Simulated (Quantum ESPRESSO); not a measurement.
# CuO (Tenorite) under changes of volume

One of the cells (10.163 Å³/atom); the others are scaled copies at fixed shape and fractional positions:

```
Cu O
1.0
     2.34465   -1.71340    0.00000
     2.34465    1.71340    0.00000
    -0.86055    0.00000    5.05944
Cu O
2 2
Direct
  0.49680 0.00320 0.50000
  0.00320 0.49680 0.00000
  0.40560 0.57140 0.75370
  0.57140 0.40560 0.25370
```

```yaml
Program: Quantum ESPRESSO 7.5
Functional: PBE
Potentials_or_basis: SSSP 1.3 efficiency PBE
Cutoff: 748 eV
Density_cutoff: 5987 eV
k_mesh: 10 × 10 × 5
Occupations: fermi-dirac, width 0.05 eV
Spin: no spin polarisation
```

```csv
volume (Å³/atom),energy over the lowest point (meV/atom),pressure (GPa),largest force (eV/Å)
9.553,52.55,18.8,0.980
9.756,31.27,13.8,0.907
9.959,15.96,9.4,0.839
10.163,?,?,?
10.366,0.86,1.9,0.731
10.569,0.00,-1.3,0.719
10.772,2.99,-4.2,0.714
```

Problem. What does the run at 10.163 Å³/atom give?

Solution. Energy over the lowest point 6.02 meV/atom; pressure 5.4 GPa; largest force 0.775 eV/Å.

Worked out: A Birch-Murnaghan fit of order 3 (a polynomial in V^(-2/3)) to the other rows has its minimum at 10.51 Å³/atom with B0 = V·E''(V) = 162 GPa and B' = 4.7 at fixed shape and positions, which overstates the stiffness. It gives 5.99 meV/atom at 10.163 Å³/atom, against the run's 6.02, and -dE/dV = 5.9 GPa, against 5.4.

Energies are extrapolated to zero smearing.

Caveats: the run has no spin polarisation.

Time and hardware: 7 timed runs behind this (PBE single point; inputs of 4 atoms) took 91 s to 2.1 min of wall time each (median 1.9 min), on 2 MPI ranks of AMD EPYC (Zen 3). Launch command: `OMP_NUM_THREADS=1 mpirun -n 2 pw.x -nk 2 -in pw.in > pw.out`. The hosts were shared, so the times are rough.
